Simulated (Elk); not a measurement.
**BAs under changes of volume**

One of the cells (13.626 Å³/atom); the others are scaled copies at fixed shape and fractional positions:

```xyz
2
Lattice="0.0000 2.3885 2.3885 2.3885 0.0000 2.3885 2.3885 2.3885 0.0000" Properties=species:S:1:pos:R:3 pbc="T T T"
As    3.5827    3.5827    3.5827
B     0.0000    0.0000    0.0000
```

| Property | Result |
| --- | --- |
| Program | Elk 11.2.3 (patched build) |
| Functional | LDA |
| Potentials or basis | APW+lo converged |
| rgkmax | 10 |
| k mesh | 10 × 10 × 10 |
| Occupations | fermi-dirac, width 0.05 eV |
| Spin | no spin polarisation |

| volume (Å³/atom) | energy over the lowest point (meV/atom) | gap on the mesh (eV) |
| --- | --- | --- |
| 12.809 | 6.80 | 1.08 |
| 13.081 | 0.65 | 1.10 |
| 13.354 | 0.00 | 1.11 |
| 13.626 | 4.30 | 1.13 |
| 13.899 | 13.06 | 1.15 |
| 14.171 | 25.83 | 1.16 |
| 14.444 | ? | ? |

Task: What does the run at 14.444 Å³/atom give?

Result: Energy over the lowest point 42.22 meV/atom; gap on the mesh 1.18 eV.

Worked out: A Birch-Murnaghan fit of order 3 (a polynomial in V^(-2/3)) to the other rows has its minimum at 13.25 Å³/atom with B0 = V·E''(V) = 147 GPa and B' = 4.1. It gives 42.26 meV/atom at 14.444 Å³/atom, against the run's 42.22. A straight line through the other rows of the gap, of slope 0.806 eV per unit of ln V, extrapolates to 1.18 eV, against the run's 1.18.

Energies are extrapolated to zero smearing.

Caveats: some core charge leaks from the spheres.

A mesh can miss the band edges. Spin-orbit coupling on As is left out.

Cost: 7 timed runs behind this (LDA equation of state; inputs of 2 atoms) took 4 to 5.4 min of wall time each (median 4.6 min), on 2 threads of Arm Neoverse V1. Launch command: `OMP_NUM_THREADS=2 elk`. The hosts were shared with other jobs, which can slow a run.
